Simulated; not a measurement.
A surface is cut from this relaxed crystal of ZrSi₂:

```xyz
6
Lattice="1.8371 -7.2829 0.0000 1.8371 7.2829 0.0000 0.0000 0.0000 3.6568" Properties=species:S:1:pos:R:3 pbc="T T T"
Zr    1.8371   -5.7576    2.7426
Zr    1.8371    5.7576    0.9142
Si    1.8371   -0.7860    2.7426
Si    1.8371    0.7860    0.9142
Si    1.8371    3.6381    2.7426
Si    1.8371   -3.6381    0.9142
```

Miller indices refer to the conventional cell of Cmcm (No. 63), a = 3.674 Å, b = 14.566 Å, c = 3.657 Å, α = 90.00°, β = 90.00°, γ = 90.00°.

The (111) slab of 15 planes, 12.0 Å thick with 15 Å of vacuum as cut; outer planes Si (top) and ZrSi (bottom).

These are results of DFT PBEsol, scalar-relativistic, plane waves, PAW, not measurements. Plane waves to 420 eV, a k mesh through Γ of 7×5×1 on the computed 30-atom cell and Gaussian smearing (0.10 eV); no spin polarisation. A dipole correction removes the field between periodic images along c.

The work function read from the bulk's Fermi level differs by 0.25 eV, so the slab's middle doesn't match the bulk reference (too thin, or relaxed to another structure or magnetic state).

Results for the relaxed slab:

| Item | Value |
| --- | --- |
| Surface energy (mean of both faces) | 1.86 J/m² |
| Work function | 4.47 eV (top), 3.93 eV (bottom) |
| Dipole of the slab along +c, per cell | -0.12 e·Å |

Relaxation lowers the energy by 0.188 J/m² a face; the largest move is 0.454 Å.

```
plane (bottom to top) atoms spacing to next, bulk (Å) relaxed (Å) change (%) rumpling (Å)
                    1   ZrSi                      0.871        0.820        -5.8         0.375
                    2   ZrSi                      0.840        0.833        -0.8         0.191
                    3    Si2                      0.840        0.904        +7.6         0.015
                    4   ZrSi                      0.871        0.870        -0.1         0.117
                    5   ZrSi                      0.840        0.786        -6.5         0.179
                    6    Si2                      0.840        0.900        +7.1         0.005
                    7   ZrSi                      0.871        0.863        -1.0         0.117
                    8   ZrSi                      0.840        0.799        -5.0         0.112
                    9    Si2                      0.840        0.891        +6.1         0.002
                   10   ZrSi                      0.871        0.900        +3.3         0.141
                   11   ZrSi                      0.840        0.736       -12.5         0.197
                   12    Si2                      0.840        1.106       +31.6         0.013
                   13   ZrSi                      0.871        0.718       -17.5         0.316
                   14   ZrSi                      0.840        0.565       -32.8         0.304
                   15    Si2                                                             0.009
```

Wall time of the runs, where recorded: PBEsol single point (2 runs, 6 to 30 atoms), 7 s to 2.5 min each on 4 threads of Arm Neoverse V2; PBEsol cell relaxation (6 atoms), 9 min on one thread of Intel Xeon at 2.5 GHz (Skylake/Cascade Lake); PBEsol relaxation (30 atoms), 17 min on 4 threads of Arm Neoverse V2. Launch command of the longest: `dft run input.yaml --threads 4 --pin off --max-ram 10240MiB --backend cpu --events-out ev --progress --plain --runs-dir out`. This isn't a like-for-like benchmark. The hosts were shared, and the program was a development build.
